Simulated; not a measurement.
# PdCl₂: what changed settings do

All trials start from this input:

```yaml
crystal:
  lattice:
    - [3.81, 0.0, 0.0]
    - [0.0, 11.0, 0.0]
    - [0.0, 0.0, 3.34]
  atoms:
    - { symbol: Pd, position: [0.0, 0.0, 0.5] }
    - { symbol: Pd, position: [0.5, 0.5, 0.0] }
    - { symbol: Cl, position: [0.827, 0.868, 0.0] }
    - { symbol: Cl, position: [0.673, 0.368, 0.5] }
    - { symbol: Cl, position: [0.327, 0.632, 0.5] }
    - { symbol: Cl, position: [0.173, 0.132, 0.0] }
basis:
  ecutwfc: 420
kpoints:
  mp_grid: { grid: [4, 2, 4] }
hamiltonian:
  xc: pbe
scf:
  occupations: { method: gaussian, width: 0.1 }
output:
  forces: true
  stress: true
  eigenvalues: true
```

Command:

```bash
dft run input.yaml --threads 1 --pin off --max-ram 1331MiB --backend cpu --events-out ev --progress --plain --runs-dir out
```

The run converges in 7 SCF iterations on 18 irreducible k-points: pressure 2.69 GPa, largest force 0.105 eV/Å, gap on the sampled k-points 0.78 eV.

The inputs are trials, many of them unsound on purpose. Their numbers show the effect of the settings and aren't properties of the material. Each trial's input is given as a difference from the reference's; energies are extrapolated to zero smearing where there is one, and pressure is positive in compression. Charged cells sit in a uniform background, and their pressures hang on that convention.

Trial 1:

```diff
 basis:
-  ecutwfc: 420
+  ecutwfc: 30
 hamiltonian:
+  pseudopotentials: { kind: nc }
 scf:
+  max_iter: 52
```

The run converges in 20 SCF iterations on 18 irreducible k-points: pressure -1234 GPa (unreliable at so low a cutoff), largest force 140.911 eV/Å (unreliable too), no gap. It warns that the cutoff lies under the recommended one, 1116 eV for these potentials.

Trial 2:

```diff
 basis:
+  ecutrho_ratio: 10
```

The run converges in 7 SCF iterations on 18 irreducible k-points: the reference's energy to 0.01 meV per atom, pressure 2.69 GPa, largest force 0.105 eV/Å, gap on the sampled k-points 0.78 eV.

Trial 3:

```diff
 kpoints:
-  mp_grid: { grid: [4, 2, 4] }
+  mp_grid: { kspacing: 1.2 }
 scf:
+  max_iter: 4
```

The run stops unconverged after 4 SCF iterations:

```text
Error: did not converge after 4 iterations: dr2 = 6.54e-5 (threshold 1.00e-7), under the density mixer `msr1`, which `scf.mixing.algorithm: auto` chose by the deck's other keys (type `scf.mixing.algorithm: msr1` to keep it); raise `scf.max_iter`, which need not help a stalled SCF …
```

Next try, with these keys changed back:

```diff
 scf:
-  max_iter: 4
+  max_iter: 98
```

The run converges in 7 SCF iterations on 4 irreducible k-points: energy 4.10 meV per atom below the reference, pressure 2.92 GPa, largest force 0.280 eV/Å, gap on the sampled k-points 1.38 eV.

Trial 4:

```diff
 kpoints:
-  mp_grid: { grid: [4, 2, 4] }
+  mp_grid: { grid: [4, 2, 3] }
```

The run converges in 7 SCF iterations on 12 irreducible k-points: energy 10.7 meV per atom below the reference, pressure 2.51 GPa, largest force 0.094 eV/Å, gap on the sampled k-points 0.95 eV.

Trial 5:

```diff
+total_charge: -1
 kpoints:
-  mp_grid: { grid: [4, 2, 4] }
+  mp_grid: { grid: [2, 1, 2], shift: [0.61, 0.74, 0.44] }
+relax:
+  adjacent_minimum: "off"
+  f_tol: 0.06
+  max_steps: 5
```

The relaxation ends after 3 steps and 27 SCF iterations, 43.7 meV per atom in free energy under its start, at 23.33 Å³/atom: pressure 1.85 GPa (with the neutralising background of the charged cell), largest force 0.024 eV/Å, no gap. It warns that the SCF threshold is loose for the stress; that the mesh lowers the symmetry.

Trial 6:

```diff
 hamiltonian:
-  xc: pbe
+  xc: lda
```

The run converges in 8 SCF iterations on 18 irreducible k-points: pressure -3.36 GPa, largest force 0.484 eV/Å, gap on the sampled k-points 0.65 eV.

Timing: 8 timed runs behind this (inputs of 6 atoms; 1 unconverged or failed) lasted 0.68 to 7.6 s of wall time each (median 5.6 s), on one thread (processor not recorded). Among them: PBE single point (5 runs), 0.68 to 7.5 s each; LDA single point, 6.5 s; PBE relaxation, 7.6 s. This isn't a like-for-like benchmark. The program was a development build.
